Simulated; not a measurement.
**Electrons against holes in PtSeS (computed with an electronic-structure code)**

Space group P3m1 (No. 156), 3 atoms in the cell of the first input below: a = 3.673 Å, b = 3.673 Å, c = 5.455 Å, α = 90.00°, β = 90.00°, γ = 120.00°.

The structure comes from the Materials Project database of computed cells (whether it is a measured phase wasn't checked), with its volume kept and shape and atoms relaxed; such computed volumes mostly lie a few per cent over measured ones, and more in layered crystals (pressure 0.7 GPa with this functional, without spin–orbit coupling). Functional: PBE.

Spin–orbit coupling is included. Kohn–Sham gap between the band edges found on a fine mesh: 0.41 eV.

Band masses are left out, as an edge found on the mesh is not an exact extremum.

The states of the whole zone with their velocity products:

```yaml
crystal:
  lattice:
    - [3.6729396947, 0.0, 0.0]
    - [-1.8364698473, 3.1808590822, 0.0]
    - [0.0, 0.0, 5.4546122552]
  atoms:
    - { symbol: Pt, position: [0.3333333333, 0.6666666667, 0.0078486145] }
    - { symbol: S, position: [0.6666666667, 0.3333333333, 0.2272262557] }
    - { symbol: Se, position: [0.0, 0.0, 0.7649251298] }
basis:
  ecutwfc: 420
  ecutrho_ratio: 4
kpoints:
  mp_grid: { grid: [8, 8, 6] }
hamiltonian:
  xc: pbe
scf:
  occupations: { method: gaussian, width: 0.05 }
output:
  forces: true
  stress: true
  eigenvalues: true
  populations: true
  states_by_energy: { minimum_broadening: 0.05 }
magnetization:
  noncollinear: true
  spin_orbit: true
```

```bash
dft run input.yaml --threads 4 --pin off --max-ram 9216MiB --backend cpu --events-out ev --progress --plain --runs-dir out
```

Time: 14 min on 4 threads of AMD EPYC 9R45 96-Core Processor (Zen 5) (shared host), peak memory 3.2 GiB.

From that table, at a constant relaxation time τ with Fermi–Dirac weights and rigid bands:

| T (K) | doping (cm⁻³) | μ − E_F (eV) | σ_xx/τ (10²⁰/Ω m s) | S_xx (μV/K) | Lorenz (10⁻⁸ V²/K²) | ħω_p,xx (eV) |
| --- | --- | --- | --- | --- | --- | --- |
| 600 | n 1e20 | 0.200 | 0.0674 | -268 | 2.45 | 0.574 |
| 600 | p 1e20 | -0.179 | 0.0289 | 305 | 2.27 | 0.376 |
| 600 | n 1e21 | 0.373 | 0.555 | -136 | 2.17 | 1.649 |
| 600 | p 1e21 | -0.359 | 0.304 | 131 | 2.17 | 1.219 |
| 900 | n 1e21 | 0.337 | 0.519 | -176 | 1.87 | 1.594 |
| 900 | p 1e21 | -0.335 | 0.309 | 173 | 2.04 | 1.230 |

6 rows with a Lorenz number over 3 are left out: with so small an uncorrected gap, carriers of both signs are excited across it there.

Problem. Which of the dopings listed at 600 K has the largest power factor S²σ/τ along x?

Solution. n 1e20: 4.8, p 1e20: 2.7, n 1e21: 10, p 1e21: 5.2 (10¹¹ W/m K² s), so n 1e21 cm⁻³, if τ is the same for all.

Caveats: melting, decomposition and changes of phase at these temperatures weren't checked; no scattering is computed, and the gap isn't corrected.

At each matched doping and temperature, electrons give the larger in-plane σ/τ and plasma energy, so their lead in power factor comes from easier acceleration along the layers, not from a larger Seebeck coefficient. At 600 K and 1e20 cm⁻³ the holes in fact have the larger |S|, and at 1e21 cm⁻³ the two are nearly equal. A similar thermopower with a lighter in-plane response suggests several equivalent conduction valleys or heavier motion across the layers. The conduction states of such octahedral platinum dichalcogenides are antibonding mixtures of Pt d and chalcogen p, whereas the upper valence states are mostly chalcogen p.

Heavier doping lowers |S| as the chemical potential moves into the band, but the gain in σ/τ outweighs this for both carriers. The accompanying fall in the Lorenz number at 600 K probably reflects the suppression of minority carriers, whose bipolar heat transport still contributes at the lower doping. Since the power factor is still rising at the highest doping listed, the table doesn't locate an optimum.
